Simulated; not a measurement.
BaCO3 (R3m): the band gap by level of theory

All numbers come from a plane-wave code. The values are computed, non-magnetic, and not measurements.

The cell is BaCO3 (R3m) from a database of computed structures; cell and atoms were relaxed with r2SCAN. It is trigonal, R3m (No. 160); conventional cell a = 5.355 Å, c = 9.051 Å, 14.98 Å³ an atom. Ba has 9 O at 2.74–2.85 Å; C has 3 O at 1.29 Å; O has 1 C at 1.29 Å and 3 Ba at 2.74–2.85 Å.

Relaxed lattice by functional, symmetry kept:

| functional | k mesh | a (Å) | c (Å) | volume (Å³/atom) |
| --- | --- | --- | --- | --- |
| PBE | 6×6×6 | 5.369 | 9.400 | 15.64 |
| r2SCAN | 6×6×6 | 5.355 | 9.051 | 14.98 |
| PBEsol | 6×6×6 | 5.301 | 9.070 | 14.72 |
| LDA | 6×6×6 | 5.271 | 8.625 | 13.84 |

Gaps on the r2SCAN cell, each the least over its mesh and the special points:
```
   level  k mesh  gap (eV)      kind           edges  least direct gap (eV)        rough cost
     LDA   6×6×6      4.36  indirect  T → Γ–T (0.20)                   4.54    8 core-seconds
     PBE   6×6×6      4.64  indirect  T → Γ–T (0.20)                   4.81   12 core-seconds
 PBE+SOC   6×6×6      4.64  indirect  T → Γ–T (0.22)                   4.81   50 core-seconds
  r2SCAN   6×6×6      5.20  indirect  T → Γ–T (0.20)                   5.37   17 core-seconds
 r2SCANh   4×4×4      6.12  indirect  T → Γ–T (0.20)                   6.30    3 core-minutes
   HSE06   4×4×4      6.41  indirect  T → Γ–T (0.20)                   6.59  2.6 core-minutes
DDH-PBE0   4×4×4      8.15  indirect  T → Γ–T (0.20)                   8.33    3 core-minutes
    PBE0   4×4×4      7.18  indirect  T → Γ–T (0.20)                   7.36  2.5 core-minutes
```
PBE: smearing of 0.02 eV; the others have fixed occupations.
Wave cutoffs: 420 eV, 500 eV (r2SCAN, r2SCANh).
Points off the special ones are mesh points or PBE's searched band edges, reused at the other levels.
Costs come from shared machines and give only the order; PBE's includes the band path. The runs had 4 threads of Arm Neoverse V1 (shared host).

With HSE06 the valence top lies at T and the conduction bottom at Γ–T (0.20 of the way from Γ), 6.41 eV higher; the smallest vertical gap, at Γ–T (0.22 of the way from Γ), is 6.59 eV. Spin-orbit coupling changes the PBE gap by 0.00 eV, to 4.64 eV.

r2SCAN covers 32 % of the step from PBE to HSE06, while HSE06 needs about 9 times r2SCAN's cost (on a coarser mesh). For gaps to 0.1 eV, spin-orbit coupling (up to 0.01 eV here) can be left out. All these functionals give a gap of the same kind, indirect.

r2SCAN (ground state on 6×6×6): ε∞: 2.98 along x and y, 2.37 along z. Born charges, averaged over directions: Ba +2.69, C +2.17, O -1.62 e. PBE (ground state on 6×6×6): The electronic dielectric tensor ε∞ is 3.14 along x and y, 2.45 along z. Born charges, averaged over directions: Ba +2.73, C +2.15, O -1.62 e.

On the PBEsol cell (a = 5.301 Å, c = 9.070 Å), with PBEsol: The zone-centre optical frequencies run from 152 to 1401 cm⁻¹, none imaginary (the rest of the zone wasn't tested). With the long-range field the highest mode reaches 1510 cm⁻¹. The electronic dielectric tensor ε∞ is 3.21 along x and y, 2.51 along z. With the ions relaxed, ε⁰ is 9.4 along x and y, 6.8 along z. Born charges, averaged over directions: Ba +2.73, C +2.16, O -1.63 e.

Only the levels marked +SOC include spin-orbit coupling.

The meshes of the hybrids are coarse, so their gaps aren't converged to the digits shown.
